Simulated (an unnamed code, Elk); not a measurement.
# Density of states of ZnAu

```xyz
2
Lattice="3.1470 0.0000 0.0000 0.0000 3.1470 0.0000 0.0000 0.0000 3.1470" Properties=species:S:1:pos:R:3 pbc="T T T"
Zn    1.5735    1.5735    1.5735
Au    0.0000    0.0000    0.0000
```

Conventional cell: a = 3.147 Å, b = 3.147 Å, c = 3.147 Å, α = 90.00°, β = 90.00°, γ = 90.00°. Zn (atom 1) is surrounded by 8 Au at 2.73 Å. Around Au (atom 2) lie 8 Zn at 2.73 Å.

The cell is COD entry 1510322, as deposited and not checked against the literature; nothing was relaxed.

No spin–orbit coupling, which matters for the heavy atoms here.

The calculation used DFT, PBE, all-electron APW+lo, Dirac cores, scalar-relativistic bands (Elk 11.2.3 with local patches).

Settings: a Γ-centred 9×9×9 k mesh, Fermi–Dirac smearing of 0.0544 eV, R·Kmax = 8 on the mean sphere radius, lmax = 10, no spin polarisation; the unnamed code's LAPW agrees with Elk's plain run of this crystal in finding no gap (where the two part, Elk's levels and gaps are left out).

States per eV and cell, averaged over 0.4 eV, from -9.8 to 5.9 eV, with energies (bin centres) from the Fermi level; empty bins are left out. The partial columns, the largest 4 alone, are parts inside the muffin-tin spheres by angular momentum, or the part between the spheres (interstitial), summed over atoms of an element.

```json
{"E (eV)": "-9.7", "total": "0.20", "Zn d": "0.00", "Au d": "0.00", "interstitial": "0.09", "Au s": "0.05"}
{"E (eV)": "-9.3", "total": "0.27", "Zn d": "0.01", "Au d": "0.01", "interstitial": "0.12", "Au s": "0.07"}
{"E (eV)": "-8.9", "total": "0.40", "Zn d": "0.05", "Au d": "0.02", "interstitial": "0.16", "Au s": "0.09"}
{"E (eV)": "-8.5", "total": "1.27", "Zn d": "0.57", "Au d": "0.11", "interstitial": "0.31", "Au s": "0.15"}
{"E (eV)": "-8.1", "total": "5.73", "Zn d": "4.07", "Au d": "0.56", "interstitial": "0.71", "Au s": "0.19"}
{"E (eV)": "-7.7", "total": "11.63", "Zn d": "9.77", "Au d": "0.80", "interstitial": "0.82", "Au s": "0.05"}
{"E (eV)": "-7.4", "total": "7.43", "Zn d": "6.54", "Au d": "0.29", "interstitial": "0.43", "Au s": "0.04"}
{"E (eV)": "-7.0", "total": "1.71", "Zn d": "1.05", "Au d": "0.20", "interstitial": "0.25", "Au s": "0.06"}
{"E (eV)": "-6.6", "total": "1.79", "Zn d": "0.62", "Au d": "0.58", "interstitial": "0.33", "Au s": "0.04"}
{"E (eV)": "-6.2", "total": "1.07", "Zn d": "0.25", "Au d": "0.51", "interstitial": "0.19", "Au s": "0.02"}
{"E (eV)": "-5.8", "total": "2.85", "Zn d": "0.39", "Au d": "1.76", "interstitial": "0.46", "Au s": "0.06"}
{"E (eV)": "-5.4", "total": "4.45", "Zn d": "0.56", "Au d": "3.00", "interstitial": "0.62", "Au s": "0.07"}
{"E (eV)": "-5.0", "total": "3.27", "Zn d": "0.26", "Au d": "2.46", "interstitial": "0.40", "Au s": "0.02"}
{"E (eV)": "-4.7", "total": "4.03", "Zn d": "0.23", "Au d": "3.23", "interstitial": "0.42", "Au s": "0.03"}
{"E (eV)": "-4.3", "total": "4.04", "Zn d": "0.26", "Au d": "3.35", "interstitial": "0.32", "Au s": "0.03"}
{"E (eV)": "-3.9", "total": "3.36", "Zn d": "0.21", "Au d": "2.76", "interstitial": "0.26", "Au s": "0.03"}
{"E (eV)": "-3.5", "total": "1.32", "Zn d": "0.06", "Au d": "0.98", "interstitial": "0.16", "Au s": "0.03"}
{"E (eV)": "-3.1", "total": "0.60", "Zn d": "0.03", "Au d": "0.35", "interstitial": "0.12", "Au s": "0.04"}
{"E (eV)": "-2.7", "total": "0.38", "Zn d": "0.02", "Au d": "0.15", "interstitial": "0.10", "Au s": "0.04"}
{"E (eV)": "-2.3", "total": "0.42", "Zn d": "0.02", "Au d": "0.18", "interstitial": "0.10", "Au s": "0.05"}
{"E (eV)": "-2.0", "total": "0.55", "Zn d": "0.02", "Au d": "0.25", "interstitial": "0.13", "Au s": "0.07"}
{"E (eV)": "-1.6", "total": "0.67", "Zn d": "0.02", "Au d": "0.25", "interstitial": "0.19", "Au s": "0.07"}
{"E (eV)": "-1.2", "total": "0.68", "Zn d": "0.02", "Au d": "0.22", "interstitial": "0.21", "Au s": "0.07"}
{"E (eV)": "-0.8", "total": "0.60", "Zn d": "0.02", "Au d": "0.18", "interstitial": "0.19", "Au s": "0.06"}
{"E (eV)": "-0.4", "total": "0.54", "Zn d": "0.02", "Au d": "0.15", "interstitial": "0.18", "Au s": "0.05"}
{"E (eV)": "0.0", "total": "0.51", "Zn d": "0.02", "Au d": "0.13", "interstitial": "0.17", "Au s": "0.04"}
{"E (eV)": "0.4", "total": "0.48", "Zn d": "0.02", "Au d": "0.11", "interstitial": "0.16", "Au s": "0.04"}
{"E (eV)": "0.7", "total": "0.43", "Zn d": "0.01", "Au d": "0.09", "interstitial": "0.15", "Au s": "0.03"}
{"E (eV)": "1.1", "total": "0.44", "Zn d": "0.02", "Au d": "0.08", "interstitial": "0.14", "Au s": "0.05"}
{"E (eV)": "1.5", "total": "0.52", "Zn d": "0.02", "Au d": "0.09", "interstitial": "0.16", "Au s": "0.08"}
{"E (eV)": "1.9", "total": "0.55", "Zn d": "0.02", "Au d": "0.08", "interstitial": "0.17", "Au s": "0.09"}
{"E (eV)": "2.3", "total": "0.65", "Zn d": "0.03", "Au d": "0.10", "interstitial": "0.21", "Au s": "0.11"}
{"E (eV)": "2.7", "total": "0.81", "Zn d": "0.03", "Au d": "0.13", "interstitial": "0.26", "Au s": "0.10"}
{"E (eV)": "3.1", "total": "0.84", "Zn d": "0.03", "Au d": "0.13", "interstitial": "0.27", "Au s": "0.10"}
{"E (eV)": "3.4", "total": "0.79", "Zn d": "0.03", "Au d": "0.11", "interstitial": "0.27", "Au s": "0.09"}
{"E (eV)": "3.8", "total": "0.69", "Zn d": "0.03", "Au d": "0.09", "interstitial": "0.24", "Au s": "0.07"}
{"E (eV)": "4.2", "total": "0.70", "Zn d": "0.02", "Au d": "0.09", "interstitial": "0.26", "Au s": "0.06"}
{"E (eV)": "4.6", "total": "0.74", "Zn d": "0.03", "Au d": "0.09", "interstitial": "0.28", "Au s": "0.06"}
{"E (eV)": "5.0", "total": "0.73", "Zn d": "0.02", "Au d": "0.08", "interstitial": "0.28", "Au s": "0.05"}
{"E (eV)": "5.4", "total": "0.78", "Zn d": "0.03", "Au d": "0.09", "interstitial": "0.30", "Au s": "0.06"}
{"E (eV)": "5.8", "total": "0.76", "Zn d": "0.02", "Au d": "0.09", "interstitial": "0.29", "Au s": "0.06"}
```

Q: Which of the resolved shells contributes most within 0.3 eV of the Fermi level?

A: Au d, with 24 % of all states there; Au p follows with 13 %.

Q: Where is the centre of the filled Zn d states between -15 eV and the top of the filled states?

A: -7.38 eV from the Fermi level.

Wall times with 2 atoms in the input: unnamed code, 45 s, on one thread (processor not recorded). The unnamed code was a development build.
